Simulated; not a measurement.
## Fixed-spin-moment curve of ZrNi

ZrNi is taken as a measured crystal structure (space group Cmcm), 4 atoms in the cell. Source: COD entry 2310219; the sample's temperature and pressure aren't taken into account, and it need not be the stable phase.

```xyz
4
Lattice="1.6340 -4.9685 0.0000 1.6340 4.9685 0.0000 0.0000 0.0000 4.1010" Properties=species:S:1:pos:R:3 pbc="T T T"
Ni    1.6340   -4.1566    1.0252
Ni    1.6340    4.1566    3.0758
Zr    1.6340   -1.3822    1.0252
Zr    1.6340    1.3822    3.0758
```

Atoms are numbered from 1 in the order listed.

These are results of DFT, PBE, PAW, plane waves, scalar-relativistic, not measurements.

```json
{"Plane-wave cutoff": "420 eV", "k-point mesh": "8×8×6 (Γ-centred)", "Occupations": "Gaussian smearing, 0.1 eV"}
```

Moments by site are taken inside atomic spheres; the rest lies between them.

For a metal this mesh leaves errors of several meV/atom.

Each run fixes N↑ − N↓ and starts with that moment spread in parallel over the Ni atoms; no search for lower states follows. Energies are free energies per cell above the lowest run, the runs with a free moment included. Each row is one local solution, which need not be the lowest state at that M. The run at M = 0 starts without moments and gives the spin-unpolarised solution; a state with cancelling moments wasn't tried, and may lie lower. The program warns that the SCF threshold is loose for stress, so pressures can be off by 0.1 GPa or more.

The run at M = 1.20 μB took 13 s on 2 threads of Arm Neoverse V2, on a shared host, peak memory 0.57 GiB.

| fixed M (μB/cell) | F − F(lowest) (meV/cell) | moments of Ni1 Ni2 Zr3 Zr4 (μB) | pressure (GPa) |
| --- | --- | --- | --- |
| 0.00 | 0 | 0.00 0.00 0.00 0.00 | 1.4 |
| 0.30 | 13 | 0.04 0.04 0.05 0.05 | 1.4 |
| 0.60 | 47 | 0.07 0.07 0.10 0.10 | 1.4 |
| 0.90 | 99 | 0.11 0.11 0.15 0.15 | 1.5 |
| 1.20 | 167 | 0.16 0.16 0.19 0.19 | 1.6 |
| 1.50 | 247 | 0.21 0.21 0.24 0.24 | 1.8 |
| 1.80 | 340 | 0.26 0.26 0.28 0.28 | 2.1 |
| 2.10 | 448 | 0.31 0.31 0.32 0.32 | 2.4 |
| 2.40 | 573 | 0.36 0.36 0.37 0.37 | 2.7 |

The lowest fixed-moment run is the one at M = 0.00 μB (0 meV). With the constraint released: “parallel moments, free total moment [Ni1 2.00, Ni2 2.00 μB]” ends at 0.00 μB, 0 meV; “parallel moments scaled by 0.1, free total moment [Ni1 0.20, Ni2 0.20 μB]” ends at 0.00 μB, 0 meV.
